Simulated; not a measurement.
**Calculated gradients around a point defect for In2O3 with yttrium replacing In**

Defect: yttrium replacing In, neutral cell, 40 atoms; a supercell of In2O3 (corundum type, R-3c) built from a COD entry, with all atoms left at the host's positions.

```cif
data_YIn15O24
_symmetry_space_group_name_H-M 'R3:H'
_symmetry_Int_Tables_number 146
_cell_length_a 10.9740
_cell_length_b 10.9740
_cell_length_c 14.5100
_cell_angle_alpha 90.000
_cell_angle_beta 90.000
_cell_angle_gamma 120.000
loop_
_atom_site_label
_atom_site_type_symbol
_atom_site_symmetry_multiplicity
_atom_site_Wyckoff_symbol
_atom_site_fract_x
_atom_site_fract_y
_atom_site_fract_z
Y Y 3 a 0.0000 0.0000 0.3573
In2 In 9 b 0.1667 0.8333 0.6906
In5 In 3 a 0.0000 0.0000 0.1427
In6 In 9 b 0.1667 0.8333 0.4760
In9 In 3 a 0.0000 0.0000 0.6427
In10 In 9 b 0.8333 0.1667 0.3094
In13 In 3 a 0.0000 0.0000 0.8573
In14 In 9 b 0.8333 0.1667 0.5240
O17 O 9 b 0.8157 0.9823 0.5833
O18 O 9 b 0.3157 0.4823 0.5833
O19 O 9 b 0.1490 0.1490 0.2500
O20 O 9 b 0.3157 0.9823 0.5833
O29 O 9 b 0.1843 0.0177 0.4167
O30 O 9 b 0.6843 0.5177 0.4167
O31 O 9 b 0.8510 0.8510 0.7500
O32 O 9 b 0.6843 0.0177 0.4167
```

One atom of each set is listed; the run and its k-mesh use a cell of 40 atoms with edges of 7.97, 7.97, 7.97 Å.

All values are calculated (DFT, PBE, plane waves and PAW, scalar-relativistic, 420 eV cutoff, Γ-centred 3×3×3 k-points, Fermi–Dirac smearing 0.01 eV), not measured.

Conventions: |V_zz| ≥ |V_yy| ≥ |V_xx|, η = (V_xx − V_yy)/V_zz, C_Q = eQV_zz/h.

Moments used: Q(17O) = -25.58 mb; Q(115In) = 772.0 mb. A dash for C_Q marks nuclei without such a moment.

The last gradient column comes from a run on the pure host: its own cell of 10 atoms at the same lattice, PBE, 6×6×6 k-points, atoms as given. Small differences can come from the two k-meshes. Its pressure is 8 GPa.

Question: What gradients do the nuclei at and around the defect feel?

Answer: The run is not spin-polarised.

```
site  atoms alike  distance (Å)  V_zz (10²¹ V/m²)     η  C_Q (MHz)  V_zz (η) in the pure host
   Y            1          0.00              5.78  0.00          –             In 4.85 (0.00)
 O29            3          2.12              4.87  0.87      -3.01               -4.54 (0.54)
 O19            3          2.26             -5.99  0.57       3.71               -4.54 (0.54)
 In5            1          3.11              4.58  0.00       85.4                4.85 (0.00)
In10            3          3.24              4.73  0.01       88.4                4.85 (0.00)
 In6            3          3.61              4.97  0.08       92.8                4.85 (0.00)
 O32            3          3.67             -4.61  0.56       2.85               -4.54 (0.54)
 O17            3          3.81             -4.45  0.56       2.75               -4.54 (0.54)
In14            3          3.99              4.88  0.13       91.1                4.85 (0.00)
 O18            3          5.12             -4.57  0.54       2.82               -4.54 (0.54)
In13            1          6.78              4.83  0.00       90.1                4.85 (0.00)
```

The nearest sites are listed, then the nearest (where missing) and the farthest of each element: 11 of 16 sites, with |V_zz| up to 4.86 on the others.

Against the pure host, among the host's own atoms, the gradient tensor moves most on O29 at 2.12 Å, by 6.08 along its most changed direction (V_zz from -4.54 to 4.87, now along another axis); on In13, the farthest listed (6.78 Å), it moves by 0.02. On O29 the largest value lies along another axis than in the host, so the two V_zz can't be compared directly.

The impurity has 6 O at 2.12–2.26 Å.

The defect repeats with the cell of 40 atoms, so it feels its images. In14, O18 and In13 lie about as near to a second image as to the first, so V_zz and η there (zeros too) aren't those beside a lone defect. Without spin–orbit coupling (the program notes it for In and Y) the gradients can shift by some per cent, and by up to a factor of two, as the program warns. The cell keeps the host's lattice, and with the defect in it the PBE pressure is 10 GPa. The neighbours have not yet relaxed around the defect (largest force 1.2 eV/Å), and relaxing can change the values around it severalfold. Where η is near 1 the sign of V_zz means little.

Of two timed runs behind this (inputs of 10 to 40 atoms), the shorter took 34 s of wall time and the longer 2.2 min, on one thread of Arm Neoverse N1 or Arm Neoverse V2. Launch command: `dft run input.yaml --threads 1 --pin off --max-ram 3072MiB --backend cpu --events-out ev --progress --plain --runs-dir out`. The machines were shared, and the program was a development build.
